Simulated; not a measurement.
Relax this structure to zero stress and force, keeping its symmetry:

Space group Pm-3m (No. 221). a = 3.270 Å, b = 3.270 Å, c = 3.270 Å, α = 90.00°, β = 90.00°, γ = 90.00°
```tsv
atom	site	symmetry	x	y	z
Sc	1b	m-3m	0.5000	0.5000	0.5000
Pt	1a	m-3m	0.0000	0.0000	0.0000
```

All numbers below come from DFT r2SCAN, scalar-relativistic, plane waves, PAW.

Plane waves to 500 eV, a k mesh through Γ of 14×14×14 on the computed 2-atom cell and Gaussian smearing (0.10 eV); no spin polarisation.

**Question.** What does it relax to?

**Answer.** The volume rises by 0.23 Å³/atom to 17.71 Å³/atom, and the energy falls by 1.5 meV/atom. Final structure:
```yaml
crystal:
  lattice:
    - [3.28439, 0.00000, 0.00000]
    - [0.00000, 3.28439, 0.00000]
    - [0.00000, 0.00000, 3.28439]
  atoms:
    - { symbol: Sc, position: [0.50000, 0.50000, 0.50000] }
    - { symbol: Pt, position: [0.00000, 0.00000, 0.00000] }
```

Spin–orbit coupling is left out, which can shift energies with elements as heavy as these.

Cost: a run of the r2SCAN cell relaxation behind this (2 atoms in its input) took 38 s of wall time on one thread of Arm Neoverse V2. The host was shared with other jobs. The program was a development build.
